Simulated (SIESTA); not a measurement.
InTe under changes of volume

One of the cells (29.802 Å³/atom); the others are scaled copies at fixed shape and fractional positions:

```
Te In
1.0
     0.00000    3.10040    3.10040
     3.10040    0.00000    3.10040
     3.10040    3.10040    0.00000
Te In
1 1
Direct
  0.50000 0.50000 0.50000
  0.00000 0.00000 0.00000
```

```yaml
Program: SIESTA 5.4.2
Functional: PBE
Potentials_or_basis: PseudoDojo 0.4 standard (PBE files)
Basis: DZP (energy shift 0.002 Ry; radii capped at 9.5 bohr)
Grid_cutoff: 500 Ry
Energy_shift: 0.002 Ry
k_mesh: 8 × 8 × 8
Occupations: fermi-dirac, width 0.05 eV
Spin: no spin polarisation
```

| volume (Å³/atom) | energy over the lowest point (meV/atom) | pressure (GPa) |
| --- | --- | --- |
| 27.465 | 99.06 | 8.5 |
| 28.049 | 71.00 | 7.0 |
| 28.634 | 48.11 | 5.7 |
| 29.802 | 16.89 | 3.3 |
| 30.387 | ? | ? |
| 30.971 | 0.00 | 1.4 |

Problem. What does the run at 30.387 Å³/atom give?

Solution. Energy over the lowest point 6.76 meV/atom; pressure 2.3 GPa.

Worked out: A Birch-Murnaghan fit of order 3 (a polynomial in V^(-2/3)) to the other rows has no minimum within the range. It gives 6.86 meV/atom at 30.387 Å³/atom, against the run's 6.76, and -dE/dV = 2.3 GPa, against 2.3.

Energies are extrapolated to zero smearing.

Caveats: semicore shells carry a single zeta, which can move pressures by several GPa and volumes by a few percent; the basis of atomic orbitals isn't converged, which shifts pressures, moduli and gaps.

Time and hardware: 6 timed runs behind this (PBE single point; inputs of 2 atoms) took 36 to 40 s of wall time each (median 38 s), on one thread of Arm Neoverse V1. Launch command of the longest: `siesta InTe.fdf > InTe.out 2>&1`. The hosts were shared with other jobs.
